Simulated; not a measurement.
Runs of the program on EuZn2P2. Symmetry: P-3m1, No. 164, trigonal system. The conventional cell has a = 4.064 Å, b = 4.064 Å, c = 6.911 Å, α = 90.00°, β = 90.00°, γ = 120.00°. Eu (site symmetry -3m) is surrounded by 6 P at 3.00 Å. Around Zn (site symmetry 3m) lie 4 P at 2.44 to 2.51 Å. P (site symmetry 3m) is surrounded by 4 Zn at 2.44 to 2.51 Å. The cell is a database's computed one.

| spin | fixed moment (μB) | k mesh | gap on the mesh (eV) | pressure (GPa) | moment (μB) | largest force (eV/Å) |
| --- | --- | --- | --- | --- | --- | --- |
| collinear, program default start | 0.0 | 6 × 6 × 4 | - | -2.1 | 0.00 | 0.44 |
| collinear, ferromagnetic start | - | 8 × 8 × 4 | none | 0.5 | 7.00 | 0.20 |
| collinear, ferromagnetic start | 1.8 | 6 × 6 × 4 | - | -0.8 | 1.80 | (a) |
| collinear, ferromagnetic start | 5.2 | 6 × 6 × 4 | - | -0.7 | 5.20 | 0.16 |
| collinear, ferromagnetic start | 14.0 | 6 × 6 × 4 | - | (b) | 14.00 | 0.60 |
| collinear, ferromagnetic start | 10.5 | 6 × 6 × 4 | - | 4.7 | 10.50 | (c) |
| collinear, ferromagnetic start | 8.8 | 6 × 6 × 4 | - | 1.1 | 8.80 | 0.46 |
| collinear, random start | - | 8 × 8 × 4 | none | 0.5 | 7.00 | 0.20 |

Alike in all rows: task single point; level PBE; potentials or basis built-in PAW; cell as given; cutoff (eV) 420; smearing fermi-dirac 0.05 eV.

Problem. Fill in the values left out.

Solution. (a) 0.29; (b) 15.3; (c) 0.66.

Caveats: spin-orbit coupling is left out, which moves the levels of the heavy elements; without U or exact exchange the f levels are misplaced, which can close gaps and shift moments and volumes; a cell with one magnetic atom can't hold antiferromagnetic order, which such compounds often take (some runs); the total moment is fixed, so each spin has its own Fermi level (some runs); the thresholds are loose for stress (some runs).

A k mesh can miss the band edges, and the runs leave out spin-orbit coupling on Eu.

A gap of «none» marks a metal or a gap under the smearing width.

Timing: 8 timed runs behind this (PBE single point; inputs of 5 atoms) took 2.6 to 5.2 s of wall time each (median 3.7 s), on 2 threads of AMD EPYC 9R45 (Zen 5). Launch command: `dft run input.yaml --threads 2 --pin off --max-ram 5632MiB --backend cpu --events-out ev --progress --plain --runs-dir out`. The hosts were shared with other jobs. The program was a development build.
